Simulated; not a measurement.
The system is KZnF3.

```xyz
5
Lattice="4.0500 0.0000 0.0000 0.0000 4.0500 0.0000 0.0000 0.0000 4.0500" Properties=species:S:1:pos:R:3 pbc="T T T"
Zn    2.0250    2.0250    2.0250
K     0.0000    0.0000    0.0000
F     2.0250    0.0000    2.0250
F     0.0000    2.0250    2.0250
F     2.0250    2.0250    0.0000
```

Base run:

```yaml
Program: an electronic-structure code
Functional: LDA
Potentials_or_basis: all-electron LAPW, scalar-relativistic
Cutoff: 384 eV (chosen from the basis error)
Basis_error_allowed: 0.002 eV/atom
k_mesh: 7 × 7 × 7
Occupations: fermi-dirac, width 0.05 eV
Spin: no spin polarisation
```

Its results: band gap on the k mesh 3.75 eV, indirect (least direct gap 5.40 eV); pressure -4.8 GPa.

Problem. The run is repeated on the same cell with these changes: functional from LDA to r2SCAN. What comes out?

Solution. Band gap on the k mesh 4.78 eV, indirect (least direct gap 6.59 eV); pressure -0.3 GPa.

r2SCAN gives the wider gap, since meta-GGAs in the generalised Kohn-Sham scheme recover part of the derivative discontinuity.

Caveats: the mesh misses the band edges, which the band path finds closer together.

Wall-clock times with 5 atoms in the input: LDA band structure, 5.5 s; r2SCAN band structure, 6.6 s. They ran on 4 threads of Intel Xeon 6975P-C (Granite Rapids). Each time covers all that its run computed. The hosts were shared, so the times are rough. The program was a development build.
